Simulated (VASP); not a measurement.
CaGe2Pd2: relaxation of cell and atoms with AM05

Crystal: CaGe2Pd2.

```
Ca Ge Pd
1.0
    -2.13526    2.13526    5.04416
     2.13526   -2.13526    5.04416
     2.13526    2.13526   -5.04416
Ca Ge Pd
1 2 2
Cartesian
  0.0000 0.0000 0.0000
  0.0000 0.0000 3.7932
  0.0000 0.0000 6.2951
  0.0000 2.1353 2.5221
  2.1353 0.0000 2.5221
```

The cell is a database's computed one.

* Program: VASP 6.6.1
* Task: relaxation of cell and atoms
* Functional: AM05
* Potentials or basis: VASP PAW PBE potentials, release 64 (Ca_sv, Ge_d, Pd)
* Cutoff: 600 eV
* k mesh: 12 × 12 × 12
* Occupations: methfessel-paxton, width 0.1 eV
* Spin: no spin polarisation
* Further INCAR settings: ALGO = Normal; EDIFF = 1e-07; IBRION = 2; EDIFFG = -0.005; NSW = 90; ISIF = 3

```json
{
  "Relaxed volume": "18.39 Å³/atom",
  "Relaxed cell": "a = 5.882 Å, b = 5.882 Å, c = 5.882 Å, α = 137.45°, β = 137.45°, γ = 61.74°",
  "Space group after relaxing (to 0.05 Å)": "I4/mmm (No. 139)",
  "Energy gained by relaxing": "0.0 meV/atom",
  "Ionic steps": "5",
  "Pressure after relaxing": "0.0 GPa",
  "Band gap on the k mesh": "none (metal or under the smearing width)"
}
```

Final structure:
```cif
data_structure
_symmetry_space_group_name_H-M 'P 1'
_symmetry_Int_Tables_number 1
_cell_length_a 5.8817
_cell_length_b 5.8817
_cell_length_c 5.8817
_cell_angle_alpha 137.452
_cell_angle_beta 137.452
_cell_angle_gamma 61.743
_cell_volume 91.97
loop_
_atom_site_label
_atom_site_type_symbol
_atom_site_fract_x
_atom_site_fract_y
_atom_site_fract_z
_atom_site_occupancy
Ca1 Ca 0.00000 0.00000 0.00000 1
Ge1 Ge 0.37615 0.37615 0.00000 1
Ge2 Ge 0.62385 0.62385 0.00000 1
Pd1 Pd 0.75000 0.25000 0.50000 1
Pd2 Pd 0.25000 0.75000 0.50000 1
```

Levels at points of the mesh, in eV from the Fermi level:
| k point | band 27 | band 28 | band 29 | band 30 | band 31 | band 32 |
| --- | --- | --- | --- | --- | --- | --- |
| (0.00, 0.00, 0.00) | -1.46 | -0.69 | -0.69 | 1.00 | 1.85 | 1.85 |
| (0.50, 0.00, 0.00) | -2.57 | -1.47 | 0.33 | 1.76 | 2.33 | 2.81 |
| (0.50, 0.50, 0.00) | -2.63 | -1.88 | -0.88 | -0.50 | -0.48 | 2.87 |
| (0.50, 0.50, 0.50) | -1.09 | -1.09 | 1.07 | 1.61 | 2.82 | 3.07 |

It took 12 min on 2 MPI ranks on Intel(R) Xeon(R) 6975P-C (Granite Rapids), with other jobs on the host, peak memory 0.8 GiB a rank.

Caveat: the PAW data sets were made with another functional, which shifts forces and pressure a little.
